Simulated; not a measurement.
6 guesses for InGaTe₂ and where they end

All numbers below come from an electronic-structure code, DFT PBE, scalar-relativistic, plane waves, PAW. Settings: cutoff 420 eV, Γ-centred meshes spaced at most about 0.3 Å⁻¹, and about 0.25 Å⁻¹ or finer for metals (2π included), Gaussian smearing. No spin polarisation in the final relaxations.

Each guess was relaxed in cell and atoms at zero pressure, within the symmetry of its start. These are static total energies at zero pressure. Coordination counts Te atoms around Ga and In (those within 1.25 times the shortest such distance or 1.15 times the sum of covalent radii, 1.27 where that leaves under three; the shortest distance is added where it exceeds 1.18 times the sum of covalent radii).

```
guess                 made from  start group  V start (Å³/atom)  end group  V end (Å³/atom)            coordination at the end  gap on mesh (eV)  E over the lowest end (meV/atom)
    1               random cell         Immm               33.3          ?                ?                                  ?                 ?                                 ?
    2               random cell       P4/mmm               28.2     P4/mmm             30.3              In 2, Ga 2 from 3.1 Å                 0                               356
    3               random cell         Cmmm               27.3     P4/mmm             28.7                         In 6, Ga 6                 0                                59
    4               random cell        P-6m2               32.9      P-6m2             38.0                         In 6, Ga 2                 0                               392
    5               random cell       P6/mmm               31.5     P6/mmm             35.1  In 12 from 4.2 Å, Ga 6 from 3.2 Å                 0                               504
    6  a Materials Project cell       I4/mcm               31.3     I4/mcm             31.3              In 8 from 3.6 Å, Ga 4                 0                                 0
```

Guess 1 as it starts:

```cif
data_structure
_symmetry_space_group_name_H-M 'P 1'
_symmetry_Int_Tables_number 1
_cell_length_a 5.7358
_cell_length_b 5.7358
_cell_length_c 5.7358
_cell_angle_alpha 121.230
_cell_angle_beta 118.993
_cell_angle_gamma 89.819
_cell_volume 133.15
loop_
_atom_site_label
_atom_site_type_symbol
_atom_site_fract_x
_atom_site_fract_y
_atom_site_fract_z
_atom_site_occupancy
In1 In 0.00000 0.00000 0.00000 1
Ga1 Ga 0.50000 0.00000 0.50000 1
Te1 Te 0.00000 0.50000 0.50000 1
Te2 Te 0.50000 0.50000 0.00000 1
```

Q: Fill in the missing row: what does this guess relax into, and where does it rank?

A: It ends in space group I4/mmm (No. 139), with a = 6.282 Å, c = 5.979 Å, 29.5 Å³/atom and no gap. It lies 197 meV/atom over the lowest end, above guess 3 and below guess 2. Counting Te atoms around Ga and In, this end has In 4, Ga 4 from 3.1 Å and the lowest (guess 6) has In 8 from 3.6 Å, Ga 4. This end holds Te–Te chains (shortest 2.99 Å); in the lowest (guess 6) the shortest Te–Te distance is 3.91 Å.

```cif
data_structure
_symmetry_space_group_name_H-M 'I4/mmm'
_symmetry_Int_Tables_number 139
_cell_length_a 6.2816
_cell_length_b 6.2816
_cell_length_c 5.9792
_cell_angle_alpha 90.000
_cell_angle_beta 90.000
_cell_angle_gamma 90.000
_cell_volume 235.93
loop_
_atom_site_label
_atom_site_type_symbol
_atom_site_symmetry_multiplicity
_atom_site_Wyckoff_symbol
_atom_site_fract_x
_atom_site_fract_y
_atom_site_fract_z
_atom_site_occupancy
In1 In 2 a 0.00000 0.00000 0.00000 1
Ga1 Ga 2 b 0.00000 0.00000 0.50000 1
Te1 Te 4 c 0.00000 0.50000 0.00000 1
```

The zero of energy is the elements' standard structures at the same level; no fitted shifts are applied.

Q: Is the lowest end bound against the elements?

A: Yes: its formation energy is −0.30 eV/atom. A negative formation energy is needed for stability but isn't enough: competing phases decide.

These runs have no spin–orbit coupling, which can matter for Te. The zero gap of I4/mcm may come from the functional, which often closes small gaps, or the cell may be a true semimetal. The reference form of Te is held partly by dispersion forces, which this level lacks. Cells relaxed within their symmetry can be saddle points. Some structure types and database cells were kept out of the candidates from the start, so a known form may be missing.

Run times: 6 of the runs behind this (PBE cell relaxation; inputs of 4 to 8 atoms) needed 50 s to 3.1 min of wall time each (median 81 s), on one thread of Intel Xeon 6975P-C (Granite Rapids). Launch command: `dft run input.yaml --threads 1 --pin off --max-ram 2560MiB --backend cpu --events-out ev --progress --plain --runs-dir out`. The hosts were shared, so the times are rough. The program was a development build.
